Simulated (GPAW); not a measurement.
# TiSe (P6_3/mmc) in GPAW: a series of runs, part 2 of 2

GPAW 26.7.0.

**4. Phonons, PBE**

run.py

```python
import json
import numpy as np
from ase import Atoms
from ase.constraints import FixSymmetry
from ase.io import read, write
from ase.optimize import BFGS
from phonopy import Phonopy
from phonopy.structure.atoms import PhonopyAtoms
from gpaw import GPAW, PW

atoms = read('POSCAR')

calc = GPAW(mode=PW(510),
            xc='PBE',
            kpts={'size': (6, 6, 3), 'gamma': True},
            occupations={'name': 'fermi-dirac', 'width': 0.05},
            nbands=34,
            convergence={'density': 1e-06, 'eigenstates': 1e-09},
            maxiter=150,
            txt='gpaw.txt')
atoms.calc = calc
atoms.set_constraint(FixSymmetry(atoms))
BFGS(atoms, trajectory='relax.traj', logfile='-').run(fmax=0.005, steps=40)
atoms.set_constraint()
energy = atoms.get_potential_energy()
forces = atoms.get_forces()
stress = atoms.get_stress()
calc.write('gs.gpw')
write('result.traj', atoms)
print('Cell:', atoms.cell.cellpar().round(4))
print(atoms.get_scaled_positions().round(5))

def force_constants(scale):
    unit = PhonopyAtoms(symbols=atoms.get_chemical_symbols(), cell=atoms.cell[:] * scale**(1 / 3),
                        scaled_positions=atoms.get_scaled_positions())
    ph = Phonopy(unit, supercell_matrix=np.diag([1, 1, 1]), primitive_matrix=np.eye(3), symprec=1e-4)
    ph.generate_displacements(distance=0.02)
    forces = []
    for i, sc in enumerate(ph.supercells_with_displacements):
        a = Atoms(sc.symbols, cell=sc.cell, scaled_positions=sc.scaled_positions, pbc=True)
        c = GPAW(mode=PW(510),
                 xc='PBE',
                 kpts={'size': (6, 6, 3), 'gamma': True},
                 occupations={'name': 'fermi-dirac', 'width': 0.05},
                 nbands=34,
                 convergence={'density': 1e-06, 'eigenstates': 1e-09},
                 maxiter=150,
                 txt=f'disp-{scale:.3f}-{i:02d}.txt')
        a.calc = c
        f = a.get_forces()
        forces.append(f - f.mean(axis=0))
        print(f'displacement {i}: drift', f.mean(axis=0).round(5), flush=True)
    ph.forces = forces
    ph.produce_force_constants()
    ph.symmetrize_force_constants()
    return ph

qpoints = [[0.0, 0.0, 0.0]]
results = {}
for scale in [1.0]:
    ph = force_constants(scale)
    ph.run_qpoints(qpoints)
    nu = ph.qpoints.frequencies * 33.35641  # THz to cm^-1
    results[f'{scale:.3f}'] = nu.tolist()
    for qp, f in zip(qpoints, nu):
        print(scale, np.round(qp, 4), f.round(2))
json.dump(results, open('phonons.json', 'w'))
```

POSCAR

```
TiSe
1.0
    3.5590000000      0.0000000000      0.0000000000
   -1.7795000000      3.0821844121      0.0000000000
    0.0000000000      0.0000000000      6.2200000000
Se Ti
2 2
Direct
    0.6666666667      0.3333333333      0.7500000000
    0.3333333333      0.6666666667      0.2500000000
    0.0000000000      0.0000000000      0.5000000000
    0.0000000000      0.0000000000      0.0000000000
```

Potentials or basis: GPAW PAW data sets (gpaw-data 1.2.1), pw.

Command:

```console
OMP_NUM_THREADS=1 python run.py
```

gpaw.txt:

```text
__  _  _
 | _ |_)|_||  |
 |__||  | ||/\| - 26.7.0

Input parameters:
  mode=PW(ecut=510.0),
  convergence={'density': 1e-06, 'eigenstates': 1e-09},
  kpts=MonkhorstPack(size=(6, 6, 3), gamma=True),
  maxiter=150,
  nbands=34,
  occupations=Occupations(name='fermi-dirac', width=0.05),
  xc=XC(name='PBE')

Diagonalizing LCAO Hamiltonian
Converting LCAO to pw mode

            Se

       Ti
         Se

       Ti

Atoms  # Å, Bohr magnetons
|   | symbol |        x |         y |        z |    initial magnetic moments |
|---|--------|----------|-----------|----------|-----------------------------|
| 0 |     Se | 1.779500 |  1.027395 | 4.665000 | ( 0.0000,  0.0000,  0.0000) |
| 1 |     Se | 0.000000 |  2.054790 | 1.555000 | ( 0.0000,  0.0000,  0.0000) |
| 2 |     Ti | 0.000000 | -0.000000 | 3.110000 | ( 0.0000,  0.0000,  0.0000) |
| 3 |     Ti | 0.000000 | -0.000000 | 0.000000 | ( 0.0000,  0.0000,  0.0000) |

Unit cell  # Å
| periodic |         x |        y |        z |  lengths |     angles |
|----------|-----------|----------|----------|----------|------------|
|      yes |  3.559000 | 0.000000 | 0.000000 | 3.559000 |  90.000000 |
|      yes | -1.779500 | 3.082184 | 0.000000 | 3.559000 |  90.000000 |
|      yes |  0.000000 | 0.000000 | 6.220000 | 6.220000 | 120.000000 |

Number of symmetries: 12
Symmetry operations  # r_c * U_cc + t_c -> r_c
|    | kind |            matrix            |
|----|------|------------------------------|
|  0 |  σ   |  1, 1, 0,  0,-1, 0,  0, 0, 1 |
|  1 |  S6  |  1, 1, 0, -1, 0, 0,  0, 0,-1 |
|  2 |  E   |  1, 0, 0,  0, 1, 0,  0, 0, 1 |
|  3 |  C2  |  1, 0, 0, -1,-1, 0,  0, 0,-1 |
|  4 |  C2  |  0, 1, 0,  1, 0, 0,  0, 0,-1 |
|  5 |  C3  |  0, 1, 0, -1,-1, 0,  0, 0, 1 |
|  6 |  S6  |  0,-1, 0,  1, 1, 0,  0, 0,-1 |
|  7 |  σ   |  0,-1, 0, -1, 0, 0,  0, 0, 1 |
|  8 |  σ   | -1, 0, 0,  1, 1, 0,  0, 0, 1 |
|  9 |  i   | -1, 0, 0,  0,-1, 0,  0, 0,-1 |
| 10 |  C3  | -1,-1, 0,  1, 0, 0,  0, 0, 1 |
| 11 |  C2  | -1,-1, 0,  0, 1, 0,  0, 0,-1 |

BZ-sampling:
  Number of BZ points: 108
  Number of IBZ points: 17

  Monkhorst-Pack size: [6, 6, 3]
  Monkhorst-Pack shift: [0.08333333333333333, 0.08333333333333333, 0.0]

K-points  # in reciprocal-cell coordinates
|     |                                coordinates |     weight |
|-----|--------------------------------------------|------------|
|   0 | (  0.00000000,   0.00000000,   0.00000000) | 0.00925926 |
|   1 | (  0.00000000,   0.00000000,   0.33333333) | 0.01851852 |
|   2 | (  0.16666667,   0.00000000,  -0.33333333) | 0.05555556 |
|   3 | (  0.16666667,   0.00000000,   0.00000000) | 0.05555556 |
|   4 | (  0.16666667,   0.00000000,   0.33333333) | 0.05555556 |
|   5 | (  0.33333333,  -0.16666667,   0.00000000) | 0.05555556 |
|   6 | (  0.33333333,  -0.16666667,   0.33333333) | 0.11111111 |
|   7 | (  0.33333333,   0.00000000,  -0.33333333) | 0.05555556 |
|   8 | (  0.33333333,   0.00000000,   0.00000000) | 0.05555556 |
|   9 | (  0.33333333,   0.00000000,   0.33333333) | 0.05555556 |
| ... |                                            |            |
|  16 | (  0.50000000,   0.50000000,   0.33333333) | 0.05555556 |

Plane wave coefficients: 1823
Cutoff: 510.0 eV

Spin-components: 1 (collinear spins)
Bands:           34
Projectors:      22
Spin-degeneracy: 2
Datatype:        complex128

Parallelization:
  kpt:    1
  domain: 1
  band:   1

Density:
  Valence electrons: 36.0
  Components: 1
  Grid points: [20 20 35]
  Charge: 0.0  # |e|

Potential:
  Grid points: [20 20 35]

species:
  Se:
    name:    Selenium
    Z:       34.0
    valence: 6
    core:    28
    charge:  0.0  # [|e|]
    compensation charges:
      type: gauss
      rc: 0.27  # [Å]
      lmax: 2
    cutoffs:
      filter: 1.77  # [Å]
      core: 2.67  # [Å]
    projectors
    | kind |    occ | energy [eV] | rcut [Å] |
    |------|--------|-------------|----------|
    |   4s |  2.000 |     -17.277 |    0.847 |
    |   4p |  4.000 |      -6.512 |    1.005 |
    |    s |        |       9.935 |    0.847 |
    |    p |        |      20.699 |    1.005 |
    |    d |        |       0.000 |    0.847 |

    Using partial waves for Se as LCAO basis

  Ti:
    name:    Titanium
    Z:       22.0
    valence: 12
    core:    10
    charge:  0.0  # [|e|]
    compensation charges:
      type: gauss
      rc: 0.38  # [Å]
      lmax: 2
    cutoffs:
      filter: 2.23  # [Å]
      core: 1.02  # [Å]
    projectors
    | kind |    occ | energy [eV] | rcut [Å] |
    |------|--------|-------------|----------|
    |   3s |  2.000 |     -62.623 |    1.270 |
    |   4s |  2.000 |      -4.466 |    1.270 |
    |   3p |  6.000 |     -38.862 |    1.058 |
    |   4p |  0.000 |      -1.466 |    1.058 |
    |   3d |  2.000 |      -4.258 |    1.058 |
    |    d |        |      22.953 |    1.058 |

    Using partial waves for Ti as LCAO basis

Reference energy: -178655.092824  # eV

eigensolver:
  PPCG
  Converge bands: occupied
  niter=2

density mixing:
  MSR1-Mixer
  Pratt-step length: 0.05
  Maximum mixing coefficient: 0.75
  Old densities: 10
  SVD Regularization: 0.005
  Good broyden scale: 1.0
  Trust region scale: 1.0
  Backstep threshold: 4.0
  History deletion threshold: 6.0
  Fourier metric: weight=20.0, sigma=0.015

occupation numbers:
  Fermi-Dirac:
    width: 0.0500  # eV

poisson solver:
  ecut: 4080.0  # eV

xc functional:
  name: PBE with 2 nearest neighbor stencil

convergence criteria:
- Maximum integral of absolute [dens]ity change: 1e-06 electrons / valence electron
- Maximum integral of absolute [eigenst]ate change: 1e-09 eV^2 / valence electron
- Maximum [total energy] change in last 3 cyles: 0.0005 eV / valence electron
maximum number of iterations: 150

SCF iterations
|iter     | |      energy | eigst |  dens |
|---------|-|-------------|-------|-------|
|iter:   1| |  -24.446160 | +0.36 |       |
|iter:   2| |  -24.472637 | -2.05 | -1.45 |
|iter:   3| |  -24.523868 | -1.76 | -1.47 |
|iter:   4| |  -24.437943 | -1.89 | -1.73 |
|iter:   5| |  -24.457520 | -2.82 | -1.95 |
|iter:   6| |  -24.425769 | -3.80 | -1.86 |
|iter:   7| |  -24.425476 | -3.89 | -2.32 |
|iter:   8| |  -24.425511c| -5.35 | -3.06 |
|iter:   9| |  -24.425528c| -5.99 | -3.43 |
|iter:  10| |  -24.425530c| -7.77 | -4.30 |
|iter:  11| |  -24.425530c| -9.26c| -4.98 |
|iter:  12| |  -24.425530c| -9.13c| -5.48 |
|iter:  13| |  -24.425530c| -9.90c| -6.21c|

Converged in 13 steps
Energy contributions relative to reference atoms: (reference = -178655.092824)

Energy contributions:
  Kinetic:          40.700277
  Coulomb:         -35.734492
  Zero:             -0.268194
  External:          0.000000
  Xc:              -29.105009
  Entropy:          -0.036225
  Spinorbit:         0.000000
  ----------------------------
  Free energy:     -24.443642
  Extrapolated:    -24.425530

dipole moment: (-33.780817, 19.503394, -19.679336)  # |e|*Ang

Fermi level: 10.319
Eigenvalues  # (at kpt = [0.000, 0.000, 0.000])
| band index |      eig [eV] | occ [0-2] |
|------------|---------------|-----------|
|          0 |       -47.032 |     2.000 |
|        ... |               |           |
|         13 |         7.990 |     2.000 |
|         14 |         8.454 |     2.000 |
|         15 |         8.644 |     2.000 |
|         16 |         8.644 |     2.000 |
|         17 |         9.891 |     2.000 |
|         18 |         9.892 |     2.000 |
[... 8 lines left out ...]
|         27 |        14.327 |     0.000 |
|         28 |        17.409 |     0.000 |
|        ... |               |           |
|         33 |        22.326 |     0.000 |

No gap
No difference between direct/indirect transitions

Forces  # eV/Ang
|        x |        y |        z |
|----------|----------|----------|
|  0.00000 |  0.00000 | -0.00000 |  # Se   0
| -0.00000 | -0.00000 |  0.00000 |  # Se   1
| -0.00000 |  0.00000 |  0.00000 |  # Ti   2
| -0.00000 |  0.00000 |  0.00000 |  # Ti   3

Stress tensor  # eV/Ang^3
|         x |         y |         z |
|-----------|-----------|-----------|
| -0.009998 |  0.000000 |  0.000000 |
|  0.000000 | -0.009998 |  0.000000 |
|  0.000000 |  0.000000 | -0.065246 |

# Writing to gs.gpw (mode='')
```

Hardware: 1 thread of Intel Xeon Platinum 8259CL at 2.50GHz (Skylake/Cascade Lake), shared host.

What came out:

```
Free energy                   : -24.4436 eV
Pressure after relaxing       : 4.6 GPa
Band gap on the k mesh        : none (metal or under the smearing width)
Highest phonon frequency at Γ : 289 cm⁻¹
```

Final structure:
```
Se Ti
1.0
     3.55900    0.00000    0.00000
    -1.77950    3.08218    0.00000
     0.00000    0.00000    6.22000
Se Ti
2 2
Cartesian
  1.7795 1.0274 4.6650
  0.0000 2.0548 1.5550
  0.0000 0.0000 3.1100
  0.0000 0.0000 0.0000
```

Levels at points of the mesh, in eV from the Fermi level:
```csv
k point,band 15,band 16,band 17,band 18,band 19,band 20,band 21,band 22
"(0.00, 0.00, 0.00)",-1.87,-1.67,-1.67,-0.43,-0.43,-0.39,-0.39,1.21
"(0.50, 0.50, 0.00)",-4.46,-3.38,-2.01,-0.26,0.72,1.13,1.31,1.44
```

Phonon frequencies in cm⁻¹ (negative: imaginary):
| q point | frequencies |
| --- | --- |
| (0.000, 0.000, 0.000) | 0 0 0 182 182 227 239 239 244 244 250 289 |

Caveat: the cell is more than 3 GPa from zero pressure, which shifts response properties; the cutoff is short for stress and forces, so pressures can be off by a GPa or more.

**5. The reference run**

An earlier run on the cell as given: functional PBEsol; potentials or basis PAW data sets generated in the run's folder for this functional; cutoff 600 eV; basis pw; k mesh 9 × 9 × 5; occupations fermi-dirac, width 0.05 eV; no spin polarisation.

- Pressure: -0.6 GPa
- Band gap on the k mesh: none (metal or under the smearing width)

**6. Overview**

| task | level | potentials or basis | cell | k mesh | cutoff (eV) | band path | band points | convergence | supercell | supercell k mesh | gap on the mesh (eV) | pressure (GPa) |
| --- | --- | --- | --- | --- | --- | --- | --- | --- | --- | --- | --- | --- |
| band structure | PBEsol | PAW data sets generated in the run's folder for this functional, pw | as given | 7 × 7 × 4 | 600 | GMKGALHA,LM,KH | 80 | - | - | - | - | -0.7 |
| band structure | LDA | the program's PAW data sets (release 1.2.1) made for this functional, pw | as given | 7 × 7 × 4 | 600 | GMKGALHA,LM,KH | 80 | - | - | - | - | -4.1 |
| phonons | PBE | GPAW PAW data sets (gpaw-data 1.2.1), pw | atoms relaxed | 6 × 6 × 3 | 510 | - | - | density=1e-06 eigenstates=1e-09 | 1 × 1 × 1 | 6 × 6 × 3 | none | 4.6 |
| single point | PBEsol | PAW data sets generated in the run's folder for this functional, pw | as given | 9 × 9 × 5 | 600 | - | - | - | - | - | none | -0.6 |

Alike in all rows: no spin polarisation; smearing fermi-dirac 0.05 eV.

Caveats: the cell is more than 3 GPa from zero pressure, which shifts response properties (some runs); the cutoff is short for stress and forces, so pressures can be off by a GPa or more (some runs).

Absolute energies hang on the potentials; compare differences alone.
